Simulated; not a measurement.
# ZrS2: stress in a strained cell

ZrS2 is deformed so: zz strain of +2 %. What stress and forces result, by LAPW, PAW and all-electron datasets made for the crystal?

Program: an electronic-structure code. Level of theory: DFT PBEsol, scalar-relativistic. These are calculated values, not measurements.

## Step 1: The system as given

It takes space group P-3m1 (No. 164, trigonal). Conventional cell: a = 3.630 Å, b = 3.630 Å, c = 5.850 Å, α = 90.00°, β = 90.00°, γ = 120.00°. Around Zr (site symmetry -3m) lie 6 S at 2.55 Å. S (site symmetry 3m) has 3 Zr at 2.55 Å as nearest neighbours.

As a file:

```cif
data_structure
_symmetry_space_group_name_H-M 'P-3m1'
_symmetry_Int_Tables_number 164
_cell_length_a 3.6300
_cell_length_b 3.6300
_cell_length_c 5.8500
_cell_angle_alpha 90.000
_cell_angle_beta 90.000
_cell_angle_gamma 120.000
_cell_volume 66.76
loop_
_atom_site_label
_atom_site_type_symbol
_atom_site_symmetry_multiplicity
_atom_site_Wyckoff_symbol
_atom_site_fract_x
_atom_site_fract_y
_atom_site_fract_z
_atom_site_occupancy
Zr1 Zr 1 a 0.00000 0.00000 0.00000 1
S1 S 2 d 0.33333 0.66667 0.24920 1
```

The file gives the conventional cell by its symmetry; the runs use the cell typed in the input.

Atoms are numbered in the order of the input: Zr1, S2, S3.

## Step 2: The deformed structure

Space group P-3m1 before, P-3m1 after.

## Step 3: Full-potential LAPW

Input file input.yaml:

```yaml
crystal:
  lattice:
    - [3.6299990406, 0.0, 0.0]
    - [-1.8149995203, 3.1436713848, 0.0]
    - [0.0, 0.0, 5.967]
  atoms:
    - { symbol: Zr, position: [0.0, 0.0, 0.0] }
    - { symbol: S, position: [0.3333333333, 0.6666666667, 0.2492] }
    - { symbol: S, position: [0.6666666667, 0.3333333333, 0.7508] }
kpoints:
  mp_grid: { grid: [8, 8, 4] }
  band_path:
    path:
      - [0.0, 0.0, 0.0]
      - [0.5, 0.0, 0.0]
      - [0.3333333333, 0.3333333333, 0.0]
      - [0.0, 0.0, 0.0]
      - [0.0, 0.0, 0.5]
      - [0.5, 0.0, 0.5]
      - [0.3333333333, 0.3333333333, 0.5]
      - [0.0, 0.0, 0.5]
      - [0.5, 0.0, 0.5]
    npoints: 5
scf:
  occupations: { method: fermi_dirac, width: 0.02 }
hamiltonian:
  xc: pbesol
  pseudopotentials: { kind: all_electron, lapw: { basis_error: 0.001 } }
output:
  forces: true
  stress: true
  eigenvalues: true
```

Command:

```sh
dft run input.yaml --threads 1 --pin off --max-ram 4096MiB --backend cpu --events-out ev --progress --plain --runs-dir out
```

Log, shortened:

```text
LAPW: plane waves up to 7.565 Å⁻¹, error target 1.0e-3 eV per atom; small_component_spin mean_spin; S in spheres of 1.166 Å, 14 of its electrons in bands, Dirac shells []; Zr in spheres of 1.403 Å, 28 of its electrons in bands, Dirac shells []
[...]
Pseudopotentials: kind: all_electron
Pseudopotential: Zr, LAPW, valence charge 28, Koelling and Harmon's equation, gaussian nucleus
Pseudopotential: S, LAPW, valence charge 14, Koelling and Harmon's equation, gaussian nucleus
Functional definition: PBEsol
[...]
Crystal: 3 atoms, lattice volume = 68.093 Å³
Basis set: ecut = 218.06437990905746 eV, 525 PW (Γ), exchange–correlation at level 2
Bands: 34, of which v1, the nominal top of the filled ones, is band 28 counted from 1 (27 counted from 0)
Symmetry: 12 space group operations
Space group: P-3m1 (ITA 164), of the structure as read, at distance tolerance 4.1e-5 Å
k-points: 35 of 256
[...]
SCF iter   1: F=—  HF=-119568.411583 eV  |F-HF|=—  |Δ(HF+E_count)|=         —  Δρ=4.33e-2  dr2=1.87e0  ethr=3.33e-3  ⟨swp⟩=2.0  Hψ=7822  notcnv=0
[...]
the basis was enlarged: its passes take 178.2 KiB over the memory plan, 1 of 1 planned eigensolver slots
[...]
SCF iter   9: F=-119567.679835 eV  HF=-119567.679835 eV  |F-HF|=8.51e-9  |Δ(HF+E_count)|=   4.06e-7  Δρ=3.65e-6  dr2=1.28e-8  ethr=4.65e-10  ⟨swp⟩=3.0  Hψ=3813  notcnv=0
[...]
the search or the solves at the SCF's close seem to have found levels that the self-consistency loop had missed (the run counts 1). By its estimate they hold under 1e-12 electrons; where the run keeps them, the occupations were computed again with them
NSCF: frozen V_eff on 41 k-points
SCF converged after 9 iterations
Free energy (F): -119567.679835 eV
[...]
E sigma→0 (E₀):  -119567.679835 eV
Fermi energy:    8.452042 eV
[...]
--- Forces (eV/Å), atoms counted from 1 ---
  atom   1  Zr    -0.00000000     0.00000000     0.00000000
  atom   2  S      0.00000000    -0.00000000    -0.38688737
  atom   3  S      0.00000000     0.00000000     0.38688737
[...]
--- Stress (GPa, compression-positive) ---
       -1.600680       0.000000       0.000000
        0.000000      -1.600680      -0.000000
        0.000000      -0.000000      -2.843895
  P = ⅓ Tr σ = -2.0151 GPa (-20.151 kbar)
--- Band table (eV; the first three rows and the last of 35) ---
[...]
```

It took 22 s on 1 thread of Arm Neoverse V1, shared host; peak memory 0.33 GiB.

This run gives: pressure -2.02 GPa; gap 0.74 eV, indirect from Γ–M to L; largest force 0.387 eV/Å.

## Step 4: Frozen-core PAW

Input file input.yaml:

```yaml
crystal:
  lattice:
    - [3.6299990406, 0.0, 0.0]
    - [-1.8149995203, 3.1436713848, 0.0]
    - [0.0, 0.0, 5.967]
  atoms:
    - { symbol: Zr, position: [0.0, 0.0, 0.0] }
    - { symbol: S, position: [0.3333333333, 0.6666666667, 0.2492] }
    - { symbol: S, position: [0.6666666667, 0.3333333333, 0.7508] }
kpoints:
  mp_grid: { grid: [8, 8, 4] }
scf:
  occupations: { method: fermi_dirac, width: 0.02 }
hamiltonian:
  xc: pbesol
  pseudopotentials: { kind: paw }
output:
  forces: true
  stress: true
  eigenvalues: true
  efg: { contact_densities: true }
```

Command:

```sh
dft run input.yaml --threads 1 --pin off --max-ram 4096MiB --backend cpu --events-out ev --progress --plain --runs-dir out
```

Log:

```text
Zr: output.efg is read without spin–orbit coupling, which moves field gradients at and beside such atoms by some per cent and up to a factor of two; PAW files take it under magnetization.noncollinear and magnetization.spin_orbit
Engine: dft
Pseudopotentials: kind: paw
Pseudopotential: Zr, paw, valence charge 12, recommended cutoff 420 eV (normal)
Pseudopotential: S, paw, valence charge 6, recommended cutoff 420 eV (normal)
[... 1 set-up line as earlier in the session ...]
  exchange = pbesol_x
  correlation = pbesol_c
Crystal: 3 atoms, lattice volume = 68.093 Å³
Basis set: ecut = 420 eV, 1315 PW (Γ), exchange–correlation on 50×50×80 points (8 copies of the dense FFT grid, shifted against one another)
Bands: 16, of which v1, the nominal top of the filled ones, is band 12 counted from 1 (11 counted from 0)
[... 2 set-up lines as earlier in the session ...]
k-points: 35 of 256
Non-local potential: Zr, projectors of the file, l = 0: 3, l = 1: 2, l = 2: 2, l = 3: 2
Non-local potential: S, projectors of the file, l = 0: 2, l = 1: 2, l = 2: 2
PAW form: soft (Blöchl's): semilocal exchange-correlation on the pseudo side does not see the compensation charge
PAW frozen core: Zr, regenerated for the run's functional, and the local potential with it (the file was generated under x = pbe(κ = 0.804, μ = 0.2195149727645171), c = pbe(β = 0.06672455060314922))
PAW frozen core: S, regenerated for the run's functional, and the local potential with it (the file was generated under x = pbe(κ = 0.804, μ = 0.2195149727645171), c = pbe(β = 0.06672455060314922))
PAW one-centre angular grid: Zr, 590 points (default); XC on 64 Gauss nodes
PAW one-centre angular grid: S, 110 points (default); XC on 64 Gauss nodes
Initial density: superposition of atomic densities (neutral atoms: chi_scale 0, normalization atom), corrected by the library's trained network
Initial wavefunctions: pseudopotential atomic-orbital guess
Functional: x = pbesol(κ = 0.804, μ = 0.12345679012345678), c = pbesol(β = 0.046)
SCF iter   1: F=—  HF=-5903.147398 eV  |F-HF|=—  |Δ(HF+E_count)|=         —  Δρ=5.32e-3  dr2=4.29e-2  ethr=1.77e-3  ⟨swp⟩=6.3  Hψ=3100  notcnv=0
preconditioner: auto → Resta (q_TF=auto, 2.293 Å⁻¹)  ε∞=6.5  [insulator: Δε(μ)=0.662 eV  Ē_g=7.707 eV  σ=0.020 eV  W_gap=1.00  n_scr=22 (ndim 8)  ℏωp=18.0 eV  f_vac=0.016  D(μ)=0.00/eV (n_scr^D=0)  ε∞_Penn≈6.5]
SCF iter   2: F=—  HF=-5903.139355 eV  |F-HF|=—  |Δ(HF+E_count)|=   8.04e-3  Δρ=1.67e-3  dr2=1.84e-3  ethr=1.79e-4  ⟨swp⟩=2.0  Hψ=956  notcnv=0
SCF iter   3: F=—  HF=-5903.139201 eV  |F-HF|=—  |Δ(HF+E_count)|=   1.54e-4  Δρ=8.65e-4  dr2=5.27e-4  ethr=7.67e-6  ⟨swp⟩=2.2  Hψ=812  notcnv=0
SCF iter   4: F=—  HF=-5903.139209 eV  |F-HF|=—  |Δ(HF+E_count)|=   7.82e-6  Δρ=1.29e-4  dr2=1.09e-5  ethr=2.20e-6  ⟨swp⟩=2.8  Hψ=1043  notcnv=0
SCF iter   5: F=—  HF=-5903.139290 eV  |F-HF|=—  |Δ(HF+E_count)|=   8.09e-5  Δρ=2.82e-5  dr2=8.46e-7  ethr=4.54e-8  ⟨swp⟩=2.3  Hψ=809  notcnv=0
SCF iter   6: F=-5903.139291 eV  HF=-5903.139291 eV  |F-HF|=5.24e-8  |Δ(HF+E_count)|=   1.19e-6  Δρ=7.57e-6  dr2=7.51e-8  ethr=4.17e-10  ⟨swp⟩=6.0  Hψ=2707  notcnv=0
SCF 1 converged in 6 iterations: F = -5903.139291 eV  dr2 = 7.51e-8
SCF converged after 6 iterations
Free energy (F): -5903.139291 eV
Harris-Foulkes:  -5903.139291 eV  (|F-HF|=5.24e-8)
Internal energy: -5903.139291 eV  (E = F + TS)
E sigma→0 (E₀):  -5903.139291 eV
Fermi energy:    7.347739 eV
--- Per-component energies (eV) ---
  E_band       = -166.232570
  E_kinetic    = 545.310713
  E_local      = -1305.435231  (includes V_loc(G=0)·N_el)
  E_nonlocal   = 136.660606
  E_hartree    = 456.589492
  E_xc         = -353.030971
  E_vxc        = -365.422934  (∫ρ·V_xc dr)
  E_paw        = -4067.669687  (= ΣΔE_a)
  E_vpaw       = -90.531202  (= ΣTr[D̂ρ^β])
  E_aug_tail   = 0.000026  (compensation charges beyond the density's cutoff)
  E_ewald      = -1315.853859
  E_core_change = 0.289619  (= ΣΔE_core)
  E_smearing   = -0.000000  (= −TS)
  E_closure    = 0.000000  (closes the sum)
  Σ components = -5903.139291   (vs F -5903.139291, Δ=0.00e0)
--- Forces (eV/Å), atoms counted from 1 ---
  atom   1  Zr    -0.00000000     0.00000000     0.00000000
  atom   2  S      0.00000000     0.00000000    -0.38882478
  atom   3  S     -0.00000000    -0.00000000     0.38882478
  max |Σ_I F_I| component: 9.25e-18 eV/Å
--- Stress (GPa, compression-positive) ---
       -1.622222       0.000000       0.000000
        0.000000      -1.622222      -0.000000
        0.000000      -0.000000      -2.860534
  P = ⅓ Tr σ = -2.0350 GPa (-20.350 kbar)
--- PAW observables at the nuclei: V_zz in 10²¹ V/m², potentials from the cell's mean, atoms counted from 1 ---
  atom   1  Zr V_zz =    -1.775407   η = 0.0000   by run symmetry: allowed
            electrostatic potential = -5920.380988 V   contact ρ = 489714.696830 e/Å³
  atom   2  S  V_zz =    +0.277007   η = 0.0000   by run symmetry: allowed
            electrostatic potential = -1633.982918 V   contact ρ = 19701.573175 e/Å³
  atom   3  S  V_zz =    +0.277007   η = 0.0000   by run symmetry: allowed
            electrostatic potential = -1633.982918 V   contact ρ = 19701.573175 e/Å³
--- Band table (eV; the first three rows and the last of 35) ---
  k-point 0: bands = ["-41.8587", "-19.9566", "-19.7951", "-19.7951", "-5.7213", "-4.2636", "2.4655", "4.3288", "4.3288", "6.9529", "6.9669", "6.9669", "8.5479", "8.5479", "9.1187", "11.7942"]
  k-point 1: bands = ["-41.8587", "-19.9569", "-19.7951", "-19.7951", "-5.6070", "-4.4466", "2.8938", "4.3483", "4.3483", "6.0658", "6.8967", "6.8967", "8.5311", "8.5311", "9.4231", "11.9758"]
  k-point 2: bands = ["-41.8587", "-19.9572", "-19.7951", "-19.7951", "-5.4474", "-4.6715", "3.5685", "4.3685", "4.3685", "5.0859", "6.8283", "6.8283", "8.5141", "8.5141", "9.5709", "12.1697"]
  k-point 34: bands = ["-41.8344", "-20.0304", "-19.9509", "-19.8848", "-4.5010", "-4.2826", "3.1440", "3.4894", "4.2544", "4.7384", "5.0355", "5.4490", "8.9924", "9.9516", "10.0171", "12.1212"]
```

Wall time 4.1 s (1 thread of Arm Neoverse V1, shared host); peak memory 0.38 GiB.

Read from it: pressure -2.03 GPa; gap on the k mesh 0.75 eV; largest force 0.389 eV/Å; Vzz Zr1 -1.78 (η = 0.00), S2 0.28 (η = 0.00) (10²¹ V/m²).

## Step 5: Datasets made for this crystal

Edit input.yaml of step 4 so:

```diff
@@ -15,3 +15,3 @@
   xc: pbesol
-  pseudopotentials: { kind: paw }
+  pseudopotentials: { kind: all_electron, datasets: crystal }
 output:
```

Command:

```sh
dft run input.yaml --threads 1 --pin off --max-ram 4096MiB --backend cpu --events-out ev --progress --plain --runs-dir out
```

Log:

```text
hamiltonian.pseudopotentials.datasets: crystal makes datasets for this crystal and solves the spheres of its atoms anew in each pass: cutoff 240.0 eV, the density's 960.0 eV; for an error of 0.50 meV an atom under PBE, 1.5 meV for the cell; an energy difference from a run of another recipe may be off by several times the error for the cell, under r2SCAN by more, where some 0.1 meV an atom stays at smaller errors; S in spheres of 1.201 Å, 6 of its electrons in bands; Zr in spheres of 1.365 Å, 12 of its electrons in bands
Zr: output.efg is read without spin–orbit coupling, which moves field gradients at and beside such atoms by some per cent and up to a factor of two; PAW files take it under magnetization.noncollinear and magnetization.spin_orbit
[... 2 set-up lines as earlier in the session ...]
Pseudopotential: Zr, paw, valence charge 12, recommended cutoff 240 eV (normal), Koelling and Harmon's equation, gaussian nucleus
Pseudopotential: S, paw, valence charge 6, recommended cutoff 240 eV (normal), Koelling and Harmon's equation, gaussian nucleus
[... 3 set-up lines as earlier in the session ...]
Crystal: 3 atoms, lattice volume = 68.093 Å³
Basis set: ecut = 240 eV, 573 PW (Γ), exchange–correlation on 40×40×64 points (8 copies of the dense FFT grid, shifted against one another)
Bands: 16, of which v1, the nominal top of the filled ones, is band 12 counted from 1 (11 counted from 0)
[... 2 set-up lines as earlier in the session ...]
k-points: 35 of 256
Non-local potential: Zr, projectors of the file, l = 0: 2, l = 1: 2, l = 2: 2
Non-local potential: S, projectors of the file, l = 0: 1, l = 1: 1, l = 2: 2
[... 1 set-up line as earlier in the session ...]
PAW one-centre angular grid: Zr, 590 points (default); XC on its mesh's 1889 points in the sphere
PAW one-centre angular grid: S, 110 points (default); XC on its mesh's 1943 points in the sphere
Initial density: superposition of atomic densities (neutral atoms: chi_scale 0, normalization atom)
[... 2 set-up lines as earlier in the session ...]
iter 1 solved again at ethr=1.09e-2 eV; its pass at ethr=1.00e-1 eV (dr2=2.63e0 eV) is discarded
SCF iter   1: F=—  HF=-119568.374893 eV  |F-HF|=—  |Δ(HF+E_count)|=         —  Δρ=4.90e-2  dr2=2.59e0  ethr=1.09e-2  ⟨swp⟩=2.3  Hψ=2939  notcnv=0
preconditioner: auto → Resta (q_TF=auto, 2.293 Å⁻¹)  ε∞=5.5  [insulator: Δε(μ)=1.541 eV  Ē_g=8.505 eV  σ=0.020 eV  W_gap=1.00  n_scr=22 (ndim 8)  ℏωp=18.0 eV  f_vac=0.000  D(μ)=0.00/eV (n_scr^D=0)  ε∞_Penn≈5.5]
SCF iter   2: F=—  HF=-119567.761617 eV  |F-HF|=—  |Δ(HF+E_count)|=   6.13e-1  Δρ=2.08e-2  dr2=4.05e-1  ethr=1.08e-2  ⟨swp⟩=2.9  Hψ=1194  notcnv=0
iter 3 solved again at ethr=1.60e-4 eV; its pass at ethr=1.69e-3 eV (dr2=3.84e-2 eV) is discarded
SCF iter   3: F=—  HF=-119567.680364 eV  |F-HF|=—  |Δ(HF+E_count)|=   8.13e-2  Δρ=7.39e-3  dr2=3.89e-2  ethr=1.60e-4  ⟨swp⟩=2.3  Hψ=2897  notcnv=0  defer=3
SCF iter   4: F=—  HF=-119567.678780 eV  |F-HF|=—  |Δ(HF+E_count)|=   1.58e-3  Δρ=1.83e-3  dr2=3.25e-3  ethr=1.60e-4  ⟨swp⟩=3.0  Hψ=1174  notcnv=0  defer=5
SCF iter   5: F=—  HF=-119567.680622 eV  |F-HF|=—  |Δ(HF+E_count)|=   1.84e-3  Δρ=4.75e-4  dr2=2.74e-4  ethr=1.35e-5  ⟨swp⟩=3.2  Hψ=1487  notcnv=0  defer=6
SCF iter   6: F=—  HF=-119567.680774 eV  |F-HF|=—  |Δ(HF+E_count)|=   1.52e-4  Δρ=1.87e-4  dr2=4.73e-5  ethr=1.14e-6  ⟨swp⟩=3.1  Hψ=1095  notcnv=0  defer=3
SCF iter   7: F=—  HF=-119567.680830 eV  |F-HF|=—  |Δ(HF+E_count)|=   5.63e-5  Δρ=4.76e-5  dr2=2.71e-6  ethr=1.97e-7  ⟨swp⟩=3.1  Hψ=1220  notcnv=0  defer=3
SCF iter   8: F=—  HF=-119567.680832 eV  |F-HF|=—  |Δ(HF+E_count)|=   2.10e-6  Δρ=2.41e-5  dr2=1.03e-6  ethr=1.13e-8  ⟨swp⟩=3.5  Hψ=1277  notcnv=0  defer=3
SCF iter   9: F=—  HF=-119567.680832 eV  |F-HF|=—  |Δ(HF+E_count)|=   2.21e-8  Δρ=8.14e-6  dr2=1.10e-7  ethr=4.29e-9  ⟨swp⟩=2.5  Hψ=1003  notcnv=0  defer=3
SCF iter  10: F=-119567.680832 eV  HF=-119567.680832 eV  |F-HF|=5.68e-10  |Δ(HF+E_count)|=   4.24e-8  Δρ=1.76e-6  dr2=4.20e-9  ethr=4.60e-10  ⟨swp⟩=3.6  Hψ=1193  notcnv=0  defer=3
SCF 1 converged in 10 iterations: F = -119567.680826 eV  dr2 = 4.20e-9
  Residual-converged pass: ⟨swp⟩=3.5  Hψ=1279  notcnv=0  max |occ|·‖R‖ = 6.4e-6 eV (tolerance 6.5e-6 eV)  dr2=4.44e-9  dr2_onsite=8.60e-10  max |Δocc| = 5.3e-14
SCF converged after 10 iterations
Free energy (F): -119567.680826 eV
Harris-Foulkes:  -119567.680826 eV  (|F-HF|=5.68e-10)
Internal energy: -119567.680826 eV  (E = F + TS)
E sigma→0 (E₀):  -119567.680826 eV
Past the cutoff: the bands carry plane waves up to 1.75 times it, of which those up to 1.5 times it add -0.000271 eV an atom, each by itself; the spheres take 0.000166 eV an atom off the energy for waves past 1.75 times it
By the cutoff:   a pressure is off by up to 0.005 GPa (1.2 times the spheres' own share and the shells' term, over an atom's volume, and 0.004 GPa: a bound that held against runs at twice the plane waves)
Past the cutoffs: a stress includes 0.0015 GPa for waves and charges beyond them, in addition to the slope of what the spheres take
In the spheres:  the bands' charges fall short by 5.6e-7 e at most (sound up to 1e-3)
Fermi energy:    8.451967 eV
--- Per-component energies (eV) ---
  The terms above E_closure are by the made datasets' own strengths, without shells solved beside the bands.
--- Forces (eV/Å), atoms counted from 1 ---
  atom   1  Zr    -0.00000000     0.00000000     0.00000000
  atom   2  S     -0.00000000     0.00000000    -0.38690742
  atom   3  S      0.00000000    -0.00000000     0.38690742
  max |Σ_I F_I| component: 5.55e-17 eV/Å
--- Stress (GPa, compression-positive) ---
       -1.600617       0.000000       0.000000
        0.000000      -1.600617      -0.000000
        0.000000      -0.000000      -2.843624
  P = ⅓ Tr σ = -2.0150 GPa (-20.150 kbar)
--- PAW observables at the nuclei: V_zz in 10²¹ V/m², potentials from the cell's mean, atoms counted from 1 ---
  atom   1  Zr V_zz =    -1.752780   η = 0.0000   by run symmetry: allowed
            electrostatic potential = -5918.536753 V   contact ρ = 489777.021483 e/Å³
  atom   2  S  V_zz =    +0.279131   η = 0.0000   by run symmetry: allowed
            electrostatic potential = -1632.481029 V   contact ρ = 19719.508215 e/Å³
  atom   3  S  V_zz =    +0.279131   η = 0.0000   by run symmetry: allowed
            electrostatic potential = -1632.481029 V   contact ρ = 19719.508215 e/Å³
--- Band table (eV; the first three rows and the last of 35) ---
  k-point 0: bands = ["-40.7515", "-18.8505", "-18.6887", "-18.6887", "-4.6160", "-3.1588", "3.5698", "5.4339", "5.4339", "8.0568", "8.0709", "8.0709", "9.6534", "9.6534"]
  k-point 1: bands = ["-40.7515", "-18.8508", "-18.6887", "-18.6887", "-4.5016", "-3.3419", "3.9978", "5.4534", "5.4534", "7.1703", "8.0007", "8.0007", "9.6367", "9.6367"]
  k-point 2: bands = ["-40.7515", "-18.8510", "-18.6887", "-18.6887", "-4.3419", "-3.5670", "4.6719", "5.4736", "5.4736", "6.1913", "7.9322", "7.9322", "9.6196", "9.6196"]
  k-point 34: bands = ["-40.7272", "-18.9241", "-18.8445", "-18.7787", "-3.3957", "-3.1774", "4.2490", "4.5944", "5.3592", "5.8427", "6.1389", "6.5525", "10.0978", "11.0574"]
```

It took 7.8 s on 1 thread of Arm Neoverse V1, shared host; peak memory 0.45 GiB.

In short: pressure -2.01 GPa; gap on the k mesh 0.75 eV; largest force 0.387 eV/Å; Vzz Zr1 -1.75 (η = 0.00), S2 0.28 (η = 0.00) (10²¹ V/m²).

## Step 6: Side by side

Stress (GPa, compression positive):

```tsv
method	xx	yy	zz	yz	xz	xy
LAPW	-1.60	-1.60	-2.84	0.00	0.00	0.00
PAW	-1.62	-1.62	-2.86	0.00	0.00	0.00
crystal datasets	-1.60	-1.60	-2.84	0.00	0.00	0.00
```

Forces (eV/Å):

```tsv
atom	LAPW x	LAPW y	LAPW z	PAW x	PAW y	PAW z	crystal datasets x	crystal datasets y	crystal datasets z
Zr1	0.000	0.000	0.000	0.000	0.000	0.000	0.000	0.000	0.000
S2	0.000	0.000	-0.387	0.000	0.000	-0.389	0.000	0.000	-0.387
S3	0.000	0.000	0.387	0.000	0.000	0.389	0.000	0.000	0.387
```

| method | pressure (GPa) | gap on the k mesh (eV) | largest force (eV/Å) | Vzz Zr1 (10²¹ V/m²) | Vzz S2 (10²¹ V/m²) | SCF cycles, all passes |
| --- | --- | --- | --- | --- | --- | --- |
| LAPW | -2.02 | 0.75 | 0.387 | – | – | 9 |
| PAW | -2.03 | 0.75 | 0.389 | -1.78 | 0.28 | 6 |
| crystal datasets | -2.01 | 0.75 | 0.387 | -1.75 | 0.28 | 10 |

## Step 7: What came out

```
                                 quantity                                              value
                                 pressure  LAPW -2.02, PAW -2.03, crystal datasets -2.01 GPa
largest shear or deviatoric stress (LAPW)                                           0.83 GPa
```

In words: The largest part of the stress beyond the pressure is 0.83 GPa in size, in the zz component; the atoms are carried along and not relaxed. No run of the undeformed cell stands beside it, so the pressure holds what the given cell had before the change. PAW: stress within 0.02 GPa of LAPW, forces within 2 meV/Å. Crystal datasets: stress within 0.01 GPa of LAPW, forces within 1 meV/Å.
